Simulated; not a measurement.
# FeS$_{2}$: a scan of SCF settings

We look at FeS$_{2}$: the coordinates of a database entry, unrelaxed (space group Pa-3), with 12 atoms per cell. Forces or pressure are large there, so the entry is far from the computed equilibrium and may be faulty or of a sample under other conditions. Source: COD entry 9010011, which need not be the ambient phase.

```
Fe S
1.0
     5.38000    0.00000    0.00000
     0.00000    5.38000    0.00000
     0.00000    0.00000    5.38000
Fe S
4 8
Cartesian
  0.0000 0.0000 0.0000
  2.6900 0.0000 2.6900
  2.6900 2.6900 0.0000
  0.0000 2.6900 2.6900
  1.8184 1.8184 1.8184
  0.8716 3.5616 4.5084
  4.5084 0.8716 3.5616
  3.5616 4.5084 0.8716
  3.5616 3.5616 3.5616
  4.5084 1.8184 0.8716
  0.8716 4.5084 1.8184
  1.8184 0.8716 4.5084
```

Site labels below count the atoms in this order, from 1.

These are results of DFT, PBEsol, PAW, plane waves, scalar-relativistic in a development build ahead of 0.2.0, not measurements.

```json
{
 "Plane-wave cutoff": "420 eV",
 "k-point mesh": "4×4×4 (Γ-centred)",
 "Occupations": "Fermi–Dirac smearing, 0.1 eV",
 "Spin": "collinear, starting moments Fe1 4.00, Fe2 4.00, Fe3 4.00, Fe4 4.00 μB"
}
```

The starting density is a sum of atomic densities. β is the mixing step of the charge; the magnetisation has a step of its own, which the program sets unless it is named.

Only one magnetic start was run, with no search, so the state need not be the lowest.

The run was started with:
```sh
dft run input.yaml --threads 2 --pin off --max-ram 5120MiB --backend cpu --events-out ev --progress --plain --runs-dir out
```

Machine: 2 threads of Intel(R) Xeon(R) Platinum 8375C CPU @ 2.90GHz (Ice Lake), on a shared host.

One run per row. The search for lower states is off throughout, and rows that name a mixer don't switch to direct minimisation unless they say so. “A, then B” is a new run with the settings A changed by B. Counts include iterations that the program adds to test a close or to solve more bands, and some failed runs stop two short of their limit.

| settings | iteration limit | outcome | wall time (s) | result against the default run |
| --- | --- | --- | --- | --- |
| default SCF settings | default | converged in 15 iterations | 12 | reference |
| cold smearing, width 0.3 eV | 50 | converged in 15 iterations | 9.5 | free energy shifted by +10.8 meV/atom, zero-width estimate shifted by -0.7 meV/atom, pressure 3.0 GPa against 3.4 |
| MSR1 mixing, preconditioner none | 50 | converged in 17 iterations | 12 | the same free energy |
| 1 band beyond the filled ones | 50 | input refused | 0.1 | inconsistent input (scf.n_extra_bands): n_bands = 57 cannot host the net starting moment ∣Σ_I m_I∣ = 16.0000 μB: [...] |
| 1 band beyond the filled ones, then 12 bands beyond the filled ones | 50 | converged in 15 iterations | 9.3 | the same free energy |
| Broyden, β 0.7, preconditioner Kerker | 50 | converged in 21 iterations | 15 | the same free energy |
| iteration limit 10 | 10 | not converged after 10 iterations | 6.6 | cut off early |
| iteration limit 10, then iteration limit raised to 200 | 200 | converged in 15 iterations | 9.7 | the same free energy |
| Gaussian smearing, width 0.15 eV | 50 | converged in 15 iterations | 10 | free energy shifted by +5.1 meV/atom, zero-width estimate shifted by -0.9 meV/atom, forces change by up to 0.024 eV/Å, pressure 3.2 GPa against 3.4 |
| linear mixing, β 0.7, no preconditioner | 50 | not converged after 50 iterations | 210 | cycles |
| linear mixing, β 0.7, no preconditioner, then mixing history raised to 8 | 50 | converged in 21 iterations | 16 | the same free energy |
| linear mixing, β 0.7, no preconditioner, then Kerker preconditioner added | 50 | not converged after 50 iterations | 63 | cycles |
| linear mixing, β 0.7, no preconditioner, then β lowered to 0.175 | 50 | not converged after 50 iterations | 26 | stalls |
| linear mixing, β 0.4, Kerker | 50 | not converged after 50 iterations | 56 | cycles |
| Fermi–Dirac smearing, width 0.15 eV | 50 | converged in 15 iterations | 12 | free energy shifted by -11.3 meV/atom, zero-width estimate shifted by +2.0 meV/atom, forces change by up to 0.040 eV/Å, pressure 3.7 GPa against 3.4 |
| Broyden, β 0.4, magnetisation mixing 1.6 | 50 | converged in 20 iterations | 15 | the same free energy |

With the default settings (MSR1 mixing, preconditioner Kerker) the run converges, non-magnetic, no gap on the k-mesh. At the default threshold and band count the same state takes 15 iterations at best (“default SCF settings”) and 21 at worst (“linear mixing, β 0.7, no preconditioner, then mixing history raised to 8”). 6 of 16 runs gave no result.
